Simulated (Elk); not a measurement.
## Density of states of HoAu

```yaml
crystal:
  lattice:
    - [3.54100, 0.00000, 0.00000]
    - [0.00000, 3.54100, 0.00000]
    - [0.00000, 0.00000, 3.54100]
  atoms:
    - { symbol: Ho, position: [0.50000, 0.50000, 0.50000] }
    - { symbol: Au, position: [0.00000, 0.00000, 0.00000] }
```

Conventional cell: a = 3.541 Å, b = 3.541 Å, c = 3.541 Å, α = 90.00°, β = 90.00°, γ = 90.00°. Ho (atom 1) has 8 Au at 3.07 Å as nearest neighbours. Au (atom 2) is surrounded by 8 Ho at 3.07 Å.

The cell comes from COD entry 1510177, which wasn't checked; take it as a given geometry.

Where the f shell is localised, expect the real compound to differ from this run without U.

Runs of this kind can end on a higher state of the open shell or of the magnetic order, so this needn't be the ground state of the method.

No spin–orbit coupling, which matters for the heavy atoms here.

All numbers below come from DFT, PBE, all-electron APW+lo, Dirac cores, scalar-relativistic bands in Elk 11.2.3 with local patches.

The runs use a Γ-centred 8×8×8 k mesh, Fermi–Dirac smearing of 0.0272 eV, R·Kmax = 8 on the mean sphere radius, lmax = 10, spin-polarised from start moments Ho1 up, ending with a cell moment of 3.62 μB; no run of a second program bears this one out, and levels, gaps and moments can depend on Elk's basis and start.

States per eV and cell, averaged over 0.6 eV, from -7.8 to 6.4 eV, with energies (bin centres) from the Fermi level; empty bins are left out. The partial columns, the largest 3 alone, are parts inside the muffin-tin spheres by angular momentum, or the part between the spheres (interstitial), summed over atoms of an element and both spins.

```tsv
E (eV)	spin-up	spin-down	Ho f	Au d	interstitial
-7.6	0.01	0.00	0.00	0.00	0.01
-7.1	0.07	0.05	0.00	0.00	0.06
-6.5	0.14	0.11	0.00	0.02	0.12
-5.9	0.60	0.43	0.00	0.40	0.33
-5.3	2.49	2.34	0.03	3.34	0.93
-4.8	4.05	4.13	0.07	6.79	0.93
-4.2	1.79	1.95	0.06	3.03	0.41
-3.6	0.68	0.61	0.10	0.69	0.23
-3.0	3.97	0.55	3.43	0.43	0.27
-2.4	3.06	0.19	2.80	0.14	0.14
-1.9	5.67	0.09	5.45	0.07	0.13
-1.3	0.26	0.23	0.12	0.04	0.17
-0.7	0.54	2.13	1.63	0.09	0.49
-0.1	0.68	5.42	4.73	0.15	0.63
0.5	0.46	1.26	0.86	0.09	0.37
1.0	0.96	4.71	4.11	0.16	0.66
1.6	0.59	1.59	0.49	0.15	0.67
2.2	0.88	0.39	0.03	0.07	0.46
2.8	0.83	0.98	0.04	0.10	0.63
3.3	0.82	0.84	0.04	0.09	0.55
3.9	0.45	0.66	0.02	0.07	0.36
4.5	0.75	0.48	0.02	0.09	0.37
5.1	1.13	0.80	0.02	0.17	0.51
5.7	0.26	0.97	0.01	0.10	0.31
6.2	0.45	0.27	0.01	0.04	0.20
```

Q: Which of the resolved shells contributes most within 0.3 eV of the Fermi level?

A: Ho f, with 74 % of all states there; Ho d follows with 5 %.

Q: Where is the centre of the filled Ho f states between -15 eV and the top of the filled states?

A: -1.78 eV from the Fermi level.

The Elk run behind this (2 atoms in its input) took 5 min (wall time) on one thread of Arm Neoverse V1. Command: `OMP_NUM_THREADS=1 elk`. The host was shared, so the time is rough.
